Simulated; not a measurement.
**LaBr (R-3m): zero-pressure volume and bulk modulus with revPBE + D4**

An exercise on one series of results from a longer session: the logs are not shown, and one member is left open.

Method: DFT revPBE + D4, scalar-relativistic, plane waves, PAW.

2 further runs of the same task are left out: 2 set aside as unsound or not needed.

### The system as given

It takes space group R-3m (No. 166, trigonal). The conventional cell has a = 4.110 Å, b = 4.110 Å, c = 32.254 Å, α = 90.00°, β = 90.00°, γ = 120.00°. Br (site symmetry 3m) is surrounded by 3 La at 3.07 Å. La (site symmetry 3m) has 3 Br at 3.07 Å as nearest neighbours.

Coordinates:

```cif
data_structure
_symmetry_space_group_name_H-M 'P 1'
_symmetry_Int_Tables_number 1
_cell_length_a 11.0099
_cell_length_b 11.0099
_cell_length_c 11.0099
_cell_angle_alpha 21.513
_cell_angle_beta 21.513
_cell_angle_gamma 21.513
_cell_volume 157.25
loop_
_atom_site_label
_atom_site_type_symbol
_atom_site_fract_x
_atom_site_fract_y
_atom_site_fract_z
_atom_site_occupancy
Br1 Br 0.60653 0.60653 0.60653 1
Br2 Br 0.39347 0.39347 0.39347 1
La1 La 0.87933 0.87933 0.87933 1
La2 La 0.12067 0.12067 0.12067 1
```

An earlier run at PBE left this cell at 39.312 Å³/atom and 0.01 GPa (6×6×6 mesh), a metal on this mesh.

The first run:

input.yaml

```yaml
crystal:
  lattice:
    - [2.0548064534, 1.186343059, 10.7512035496]
    - [-2.0548064534, 1.186343059, 10.7512035496]
    - [0.0, -2.372686118, 10.7512035496]
  atoms:
    - { symbol: Br, position: [0.6065316197, 0.6065316197, 0.6065316197] }
    - { symbol: Br, position: [0.3934683803, 0.3934683803, 0.3934683803] }
    - { symbol: La, position: [0.8793284283, 0.8793284283, 0.8793284283] }
    - { symbol: La, position: [0.1206715717, 0.1206715717, 0.1206715717] }
basis:
  ecutwfc: 420
  ecutrho_ratio: 4
kpoints:
  mp_grid: { grid: [6, 6, 6] }
hamiltonian:
  xc: revpbe
  dispersion: d4
scf:
  occupations: { method: gaussian, width: 0.05 }
output:
  forces: true
  stress: true
  eigenvalues: true
relax:
  f_tol: 0.02
  max_steps: 40
  cell: { stress_tol: 0.2, fix: [volume] }
```

On the command line:

```bash
$ dft run input.yaml --threads 4 --pin off --max-ram 6144MiB --backend cpu --events-out ev --progress --plain --runs-dir out
```

Steps of the session up to this table: At the given cell; Stepping to 39.032 Å³/atom; Stepping to 35.129 Å³/atom; Stepping to 35.398 Å³/atom; Stepping to 35.314 Å³/atom; Volume × 0.98 of the new zero; Volume × 1.02 of the new zero; Volume × 0.96 of the new zero; Volume × 1.04 of the new zero.

One of the session's tables, all rows but one given; the rest of the session is left out.

It belongs to the step «Energy and pressure against volume». 

```
volume (Å³/atom)  energy (meV/atom)  pressure (GPa)
          33.901               3.23            0.86
          34.607                  ?               ?
          35.314               0.00           -0.01
          36.020               0.92           -0.33
          36.726               2.99           -0.59
```

Q: Estimate the row for volume (Å³/atom) = 34.607 from the others.

Worked estimate for «energy (meV/atom)». A straight line through the neighbours (33.901, 3.23) and (35.314, 0.00) gives 3.23 + (0.00 − 3.23) × (34.607 − 33.901) / (35.314 − 33.901) = 1.62; a parabola fitted to 3 rows on both sides gives 0.77.

The run gave: energy (meV/atom): 0.63; pressure (GPa): 0.39. In «energy (meV/atom)» the line misses by +0.99 and the parabola by +0.14.

Time and hardware: 10 of the runs behind this (inputs of 4 atoms) took 17 to 41 s of wall time each (median 23 s), on 4 threads of Intel Xeon at 2.5 GHz (Skylake/Cascade Lake). For example: PBE fixed-volume relaxation, 41 s. The hosts were shared with other jobs. The program was a development build.
